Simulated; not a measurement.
# CaNiN (P4_2/mmc): single point with PBE

Aim: the single point of CaNiN with PBE.

All numbers are computed with an electronic-structure code; they aren't measurements. Logs are shortened: lines on timing, memory, paths and dates and some standing lists are left out, and cuts for length are marked.

## (1) Starting point

Symmetry: P4_2/mmc, No. 131, tetragonal system. Conventional cell: a = 3.581 Å, b = 3.581 Å, c = 7.010 Å, α = 90.00°, β = 90.00°, γ = 90.00°. Ni (site symmetry mmm) is surrounded by 2 N at 1.79 Å. Ca (site symmetry -4m2) has 4 N at 2.51 Å as nearest neighbours. Around N (site symmetry mmm) lie 2 Ni at 1.79 Å.

## (2) Single point, PBE, collinear spin, ferromagnetic start

Input file input.yaml:

```yaml
crystal:
  lattice:
    - [3.5809, 0.0, 0.0]
    - [0.0, 3.5809, 0.0]
    - [0.0, 0.0, 7.0096]
  atoms:
    - { symbol: Ni, position: [0.5, 0.5, 0.5], spin: 2.5 }
    - { symbol: Ni, position: [0.5, 0.5, 0.0], spin: 2.5 }
    - { symbol: Ca, position: [0.0, 0.0, 0.75] }
    - { symbol: Ca, position: [0.0, 0.0, 0.25] }
    - { symbol: "N", position: [0.5, 0.0, 0.5] }
    - { symbol: "N", position: [0.0, 0.5, 0.0] }
hamiltonian:
  xc: pbe
  pseudopotentials: { kind: paw }
magnetization:
  spin_polarized: true
kpoints:
  mp_grid: { grid: [8, 8, 4] }
scf:
  occupations: { method: fermi_dirac, width: 0.05 }
output:
  forces: true
  stress: true
  eigenvalues: true
```

Potentials or basis: built-in PAW.

Started as:

```sh
dft run input.yaml --threads 2 --pin off --max-ram 5120MiB --backend cpu --events-out ev --progress --plain --runs-dir out
```

The log of the run:

```text
Warning: where an SCF of this run starts from atoms to list the orders of its open shells, Ni (sites 0, 1, from 0) starts with 2.00 μB on its 3d shell, in the place of the 2.50 μB that the deck gives it: its open shells can hold no more by Hund's first rule. To start from spheres of the given moment, type scf.initial_density.shell_occupations: []
Warning: RAYON_NUM_THREADS=2 ignored (pool sized by the plan → 2); use --threads N
Engine: dft, aarch64-unknown-linux-gnu
Pseudopotentials: kind: paw
Pseudopotential: Ni, paw, valence charge 18, recommended cutoff 420 eV (normal), Ni.paw
Pseudopotential: Ca, paw, valence charge 10, recommended cutoff 420 eV (normal), Ca.paw
Pseudopotential: N, paw, valence charge 5, recommended cutoff 420 eV (normal), N.paw
Functional definition: PBE
  parameter kappa = 0.804
  parameter beta = 0.06672455060314922
  exchange = pbe_x(kappa = kappa, mu = beta*pi^2/3)
  correlation = pbe_c(beta = beta)
Crystal: 6 atoms, lattice volume = 89.883 Å³
Basis set: ecut = 420 eV, 1747 PW (Γ), exchange–correlation on 48×48×96 points (8 copies of the dense FFT grid, shifted against one another)
Bands: 43, of which v1, the nominal top of the filled ones, is band 33 counted from 1 (32 counted from 0)
Symmetry: 16 space group operations
Space group: P42/mmc (ITA 131), of the structure as read, at distance tolerance 4.5e-5 Å
Magnetic group: BNS 131.435 (UNI 1095), of the structure as read, at distance tolerance 4.5e-5 Å
k-points: 45 of 256
Non-local potential: Ni, projectors of the file, l = 0: 3, l = 1: 2, l = 2: 3, l = 3: 1
Non-local potential: Ca, projectors of the file, l = 0: 3, l = 1: 2, l = 2: 2
Non-local potential: N, projectors of the file, l = 0: 2, l = 1: 2, l = 2: 1
PAW form: soft (Blöchl's): semilocal exchange-correlation on the pseudo side does not see the compensation charge
PAW one-centre angular grid: Ni, 590 points (default); XC on 64 Gauss nodes
PAW one-centre angular grid: Ca, 110 points (default); XC on 64 Gauss nodes
PAW one-centre angular grid: N, 110 points (default); XC on 64 Gauss nodes
Initial density: superposition of atomic densities (chi_scale 0.1, normalization cell, long waves kept (reshape's long-wave potential 0.00 eV rms))
Starting moments: Σ|m| = 5 μB on 2 of 6 sites
Initial wavefunctions: pseudopotential atomic-orbital guess
Functional: x = pbe(κ = 0.804, μ = 0.2195149727645171), c = pbe(β = 0.06672455060314922)
SCF iter   1: F=—  HF=-16086.908902 eV  |F-HF|=—  |Δ(HF+E_count)|=         —  Δρ=1.45e-1 (↑1.45e-1 ↓5.98e-2)  dr2=1.10e1  dr2_m=6.93e0  M=1.012 μB ∫|m|=1.547 μB  β_m=0.30  ethr=3.10e-3  ⟨swp⟩=9.7  Hψ=19100  notcnv=0  defer=7
Mixer restart at iter 1: flushing history
preconditioner: auto → Kerker (q_TF=auto, 2.591 Å⁻¹)  [metal: Δε(μ)=0.014 eV  Ē_g=11.871 eV  σ=0.050 eV  W_gap=0.07  n_scr=28 (ndim 8)  ℏωp=26.6 eV  f_vac=0.000  D(μ)=4.31/eV (n_scr^D=38)]
spin=Collinear: Kerker preconditioning applied to the charge; magnetization (m = ρ↑ − ρ↓) channel mixes plain (no charge-response kernel on spin).
SCF iter   2: F=—  HF=-16083.334863 eV  |F-HF|=—  |Δ(HF+E_count)|=    3.57e0  Δρ=9.83e-2 (↑7.10e-2 ↓9.83e-2)  dr2=1.79e0  dr2_m=5.30e0  M=0.727 μB ∫|m|=1.049 μB  β_m=0.48  ethr=3.10e-3  ⟨swp⟩=3.2  Hψ=8594  notcnv=0  defer=234
SCF iter   3: F=—  HF=-16084.211000 eV  |F-HF|=—  |Δ(HF+E_count)|=   8.76e-1  Δρ=5.33e-2 (↑4.87e-2 ↓5.33e-2)  dr2=5.27e-1  dr2_m=1.97e0  M=0.634 μB ∫|m|=0.886 μB  β_m=0.74  ethr=2.71e-3  ⟨swp⟩=3.2  Hψ=6951  notcnv=0  defer=277
SCF iter   4: F=—  HF=-16085.344520 eV  |F-HF|=—  |Δ(HF+E_count)|=    1.13e0  Δρ=2.93e-2 (↑1.89e-2 ↓2.93e-2)  dr2=1.66e0  dr2_m=2.50e-2  M=0.420 μB ∫|m|=0.516 μB  β_m=0.76  ethr=7.99e-4  ⟨swp⟩=3.1  Hψ=7308  notcnv=0  defer=317
SCF iter   5: F=—  HF=-16085.169400 eV  |F-HF|=—  |Δ(HF+E_count)|=   1.75e-1  Δρ=5.02e-3 (↑4.21e-3 ↓5.02e-3)  dr2=5.71e-2  dr2_m=9.43e-3  M=0.435 μB ∫|m|=0.528 μB  β_m=0.74  ethr=7.99e-4  ⟨swp⟩=2.9  Hψ=6473  notcnv=0  defer=318
SCF iter   6: F=—  HF=-16085.161808 eV  |F-HF|=—  |Δ(HF+E_count)|=   7.59e-3  Δρ=5.10e-3 (↑5.10e-3 ↓1.86e-3)  dr2=1.76e-2  dr2_m=3.34e-3  M=0.394 μB ∫|m|=0.476 μB  β_m=0.87  ethr=8.65e-5  ⟨swp⟩=2.2  Hψ=6053  notcnv=0  defer=321
SCF iter   7: F=—  HF=-16085.164674 eV  |F-HF|=—  |Δ(HF+E_count)|=   2.87e-3  Δρ=2.16e-3 (↑1.11e-3 ↓2.16e-3)  dr2=6.24e-3  dr2_m=3.65e-4  M=0.353 μB ∫|m|=0.414 μB  β_m=0.93  ethr=2.67e-5  ⟨swp⟩=2.0  Hψ=5276  notcnv=0  defer=321
SCF iter   8: F=—  HF=-16085.167027 eV  |F-HF|=—  |Δ(HF+E_count)|=   2.35e-3  Δρ=3.84e-4 (↑3.62e-4 ↓3.84e-4)  dr2=9.75e-5  dr2_m=8.79e-5  M=0.334 μB ∫|m|=0.390 μB  β_m=0.97  ethr=9.46e-6  ⟨swp⟩=2.0  Hψ=5612  notcnv=0  defer=321
SCF iter   9: F=—  HF=-16085.167454 eV  |F-HF|=—  |Δ(HF+E_count)|=   4.27e-4  Δρ=5.39e-4 (↑5.39e-4 ↓2.25e-4)  dr2=1.03e-4  dr2_m=1.12e-4  M=0.316 μB ∫|m|=0.369 μB  β_m=0.97  ethr=1.48e-7  ⟨swp⟩=2.1  Hψ=5881  notcnv=0  defer=321
SCF iter  10: F=—  HF=-16085.167493 eV  |F-HF|=—  |Δ(HF+E_count)|=   3.95e-5  Δρ=3.62e-4 (↑3.62e-4 ↓1.21e-4)  dr2=8.20e-5  dr2_m=3.94e-5  M=0.292 μB ∫|m|=0.339 μB  β_m=0.98  ethr=1.48e-7  ⟨swp⟩=2.0  Hψ=5383  notcnv=0  defer=321
SCF iter  11: F=—  HF=-16085.167516 eV  |F-HF|=—  |Δ(HF+E_count)|=   2.26e-5  Δρ=1.46e-4 (↑5.40e-5 ↓1.46e-4)  dr2=2.69e-5  dr2_m=3.18e-6  M=0.253 μB ∫|m|=0.293 μB  β_m=0.99  ethr=1.24e-7  ⟨swp⟩=2.0  Hψ=6016  notcnv=0  defer=321
SCF iter  12: F=—  HF=-16085.167517 eV  |F-HF|=—  |Δ(HF+E_count)|=   1.60e-6  Δρ=5.75e-5 (↑1.79e-5 ↓5.75e-5)  dr2=3.08e-6  dr2_m=6.19e-7  M=0.244 μB ∫|m|=0.283 μB  β_m=0.98  ethr=4.08e-8  ⟨swp⟩=2.0  Hψ=5170  notcnv=0  defer=321
SCF iter  13: F=—  HF=-16085.167518 eV  |F-HF|=—  |Δ(HF+E_count)|=   5.64e-7  Δρ=4.52e-5 (↑4.52e-5 ↓4.25e-5)  dr2=4.67e-6  dr2_m=4.32e-9  M=0.240 μB ∫|m|=0.277 μB  β_m=0.98  ethr=4.66e-9  ⟨swp⟩=2.0  Hψ=6836  notcnv=0  defer=321
SCF iter  14: F=—  HF=-16085.167517 eV  |F-HF|=—  |Δ(HF+E_count)|=   6.10e-7  Δρ=1.07e-5 (↑6.33e-6 ↓1.07e-5)  dr2=1.89e-7  dr2_m=5.56e-9  M=0.238 μB ∫|m|=0.276 μB  β_m=0.99  ethr=4.66e-9  ⟨swp⟩=2.0  Hψ=5212  notcnv=0  defer=321
SCF iter  15: F=—  HF=-16085.167517 eV  |F-HF|=—  |Δ(HF+E_count)|=   5.74e-9  Δρ=1.53e-6 (↑1.53e-6 ↓1.48e-6)  dr2=8.14e-9  dr2_m=1.60e-10  M=0.238 μB ∫|m|=0.275 μB  β_m=0.97  ethr=2.87e-10  ⟨swp⟩=2.0  Hψ=5089  notcnv=0  defer=321
SCF iter  16: F=-16085.167517 eV  HF=-16085.167517 eV  |F-HF|=1.01e-9  |Δ(HF+E_count)|=   1.45e-9  Δρ=8.34e-7 (↑8.34e-7 ↓6.33e-7)  dr2=1.73e-9  dr2_m=1.99e-11  M=0.238 μB ∫|m|=0.275 μB  ethr=1.23e-11  ⟨swp⟩=9.0  Hψ=16157  notcnv=0
SCF 1 converged in 16 iterations: F = -16085.167517 eV  dr2 = 1.73e-9
SCF converged after 16 iterations
Magnetization: 0.2378 μB (33.1189 up, 32.8811 down)
Absolute magnetization: 0.2756 μB (∫|ρ↑−ρ↓|, with the PAW one-centre terms)
Spin contamination: 0.0017 ħ² per cell (⟨S²⟩ above its minimum at these occupations)
Per-site moments (μB) at R_I (Å): [(0.08399302110440827, 0.7385606250000001), (0.0839930211044083, 0.7385606250000001), (0.0011339577173410127, 1.0334435664444337), (0.0011339577173410107, 1.033443566444434), (0.026147197830344502, 0.7385606250000001), (0.02614719783034428, 0.7385606250000001)]
Free energy (F): -16085.167517 eV
Harris-Foulkes:  -16085.167517 eV  (|F-HF|=1.01e-9)
Internal energy: -16085.135119 eV  (E = F + TS)
E sigma→0 (E₀):  -16085.151318 eV
Entropy (-TS):   -0.032399 eV (-5.400 meV/atom)
Fermi energy:    10.463345 eV
--- Per-component energies (eV) ---
  E_band       = -1041.894706
  E_kinetic    = 1381.175416
  E_local      = -11039.075596  (includes V_loc(G=0)·N_el)
  E_nonlocal   = 1486.699594
  E_hartree    = 4528.190166
  E_xc         = -564.906238
  E_vxc        = -714.640859  (∫ρ·V_xc dr)
  E_paw        = -5227.437534  (= ΣΔE_a)
  E_vpaw       = -1212.431114  (= ΣTr[D̂ρ^β])
  E_aug_tail   = 0.001168  (compensation charges beyond the density's cutoff)
  E_ewald      = -6649.782095
  E_smearing   = -0.032399  (= −TS)
  E_closure    = -0.000000  (closes the sum)
  Σ components = -16085.167517   (vs F -16085.167517, Δ=0.00e0)
--- Forces (eV/Å), atoms counted from 1 ---
  atom   1  Ni     0.00000000    -0.00000000    -0.00000000
  atom   2  Ni     0.00000000    -0.00000000    -0.00000000
  atom   3  Ca     0.00000000     0.00000000     0.00000000
  atom   4  Ca    -0.00000000     0.00000000     0.00000000
  atom   5  N      0.00000000    -0.00000000    -0.00000000
  atom   6  N      0.00000000     0.00000000     0.00000000
  max |Σ_I F_I| component: 2.78e-17 eV/Å
--- Stress (GPa, compression-positive) ---
       -1.850527       0.000000      -0.000000
        0.000000      -1.850527      -0.000000
       -0.000000      -0.000000       0.771207
  P = ⅓ Tr σ = -0.9766 GPa (-9.766 kbar)
--- Band table (eV; the first three rows and the last of 90) ---
  k-point 0 ↑: bands = ["-92.9903", "-92.9902", "-53.9824", "-53.9824", "-53.1082", "-53.1082", "-53.0604", "-53.0590", "-29.6810", "-29.6574", "-11.0009", "-10.6836", "-10.6836", "-10.6492", "-10.6492", "-10.6099", "-4.4691", "-3.9771", "5.9815", "6.7901", "7.2152", "7.2152", "7.5724", "7.8409", "7.8409", "7.9015", "8.2968", "8.2968", "8.3301", "8.3925", "8.4388", "8.9906", "8.9906", "9.2473", "11.8407", "12.1850", "13.0773", "13.5972", "14.2454", "16.0730", "16.0731", "16.1286", "16.1380"]
  k-point 1 ↑: bands = ["-92.9903", "-92.9902", "-53.9824", "-53.9824", "-53.1082", "-53.1082", "-53.0602", "-53.0592", "-29.6776", "-29.6609", "-10.9468", "-10.6791", "-10.6791", "-10.6706", "-10.6538", "-10.6538", "-4.3941", "-4.0466", "6.0169", "6.5054", "7.2415", "7.2415", "7.8083", "7.8083", "7.8921", "7.9855", "8.3044", "8.3044", "8.3392", "8.3833", "8.4937", "8.9874", "8.9874", "9.1281", "11.9340", "12.3232", "12.7627", "13.3227", "14.4902", "15.8689", "15.8689", "16.1300", "16.1366"]
  k-point 2 ↑: bands = ["-92.9902", "-92.9902", "-53.9824", "-53.9824", "-53.1082", "-53.1082", "-53.0597", "-53.0597", "-29.6692", "-29.6692", "-10.8120", "-10.8120", "-10.6713", "-10.6713", "-10.6616", "-10.6616", "-4.2176", "-4.2176", "6.1767", "6.1767", "7.2712", "7.2712", "7.7732", "7.7732", "8.0893", "8.0893", "8.3115", "8.3115", "8.3612", "8.3612", "8.7910", "8.7910", "8.9842", "8.9842", "12.2451", "12.2451", "12.7548", "12.7548", "15.2291", "15.2291", "15.7349", "15.7349", "16.1332"]
  k-point 44 ↓: bands = ["-92.8802", "-92.8802", "-53.8442", "-53.8442", "-53.0385", "-53.0385", "-52.9492", "-52.9492", "-29.6349", "-29.6349", "-10.9043", "-10.9043", "-10.8526", "-10.8526", "-10.6901", "-10.6901", "-3.2242", "-3.2242", "3.9226", "3.9226", "5.6849", "5.6849", "6.0950", "6.0950", "8.4461", "8.4461", "8.8037", "8.8037", "9.4667", "9.4667", "10.7487", "10.7487", "10.8228", "10.8228", "11.1630", "11.1630", "13.4620", "13.4620", "15.7359", "15.7359", "16.3131", "16.3131", "17.1702"]
```

Run time: 13 s. Hardware: 2 threads of Arm Neoverse V2, shared host; peak memory 0.53 GiB.

Results:

* Free energy: -16085.1675 eV
* Pressure: -1.0 GPa
* Band gap on the k mesh: none (metal or under the smearing width)
* Net moment: 0.24 μB per cell
* Absolute moment: 0.28 μB per cell
* Site moments: Ni +0.08; Ca +0.00; N +0.03 μB

Caveat: the starting moments weren't kept. With open d or f shells a metallic result of PBE can be an artefact of self-interaction; +U or a hybrid may open a gap.
